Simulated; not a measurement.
A (001) slab of K2NiO2 (I4/mmm (No. 139)), 10 planes, outer planes K (top) and K (bottom), with 10 atoms (K4Ni2O4) in a surface cell of A = 16.128 Å², as cut from the bulk:

```
CELL_PARAMETERS angstrom
4.01598 0.00000 0.00000
0.00000 4.01598 0.00000
0.00000 0.00000 25.31328
ATOMIC_POSITIONS crystal
K 0.00000 0.00000 0.29629
O 0.50000 0.50000 0.30637
Ni 0.50000 0.50000 0.37354
O 0.50000 0.50000 0.44071
K 0.00000 0.00000 0.45080
K 0.50000 0.50000 0.54920
O 0.00000 0.00000 0.55929
Ni 0.00000 0.00000 0.62646
O 0.00000 0.00000 0.69363
K 0.50000 0.50000 0.70371
```

All numbers below come from DFT PBE, scalar-relativistic, plane waves, PAW. Settings: cutoff 420 eV, Γ-centred mesh 7×7×1 on the computed 10-atom cell, Gaussian smearing of 0.05 eV; collinear spin from starting moments 0 0.33 1.31 0.33 0 0 0.33 1.31 0.33 0 μB.

Against the same 10 atoms in the bulk, the slab as cut lies 0.407 eV higher and the relaxed slab 0.407 eV higher.

(1) Work out the surface energy before and after relaxation.

(2) What is the ideal work of this cut, per area?

Moments started parallel, and an antiferromagnetic order may lie lower. Semilocal functionals without U can misjudge the magnetic state of such a slab.

Results:

(1) The slab has two faces, so γ = (E_slab − N·E_bulk)/(2A), the mean of both. As cut: 0.407/(2 × 16.128) = 0.0126 eV/Å², and 1 eV/Å² = 16.02 J/m², so γ = 0.20 J/m². Relaxed: 0.407/(2 × 16.128) = 0.0126 eV/Å² = 0.20 J/m². Relaxation recovers 0.0 % of the cost of cutting.

(2) Griffith's ideal work is 2γ: 0.40 J/m², whether the new faces relax or not. Other cuts parallel to this plane can cost less. One thickness was run, 10 planes, so γ can still shift with it.

Wall time of the runs, where recorded: PBE cell relaxation (5 atoms), 1.9 min on one thread of AMD EPYC 9R45 (Zen 5); PBE single point (10 atoms), 2 min on one thread (processor not recorded); PBE relaxation (10 atoms), 2.2 min on one thread (processor not recorded). Each time covers all that its run computed. Some hosts were shared with other jobs. The program was a development build.
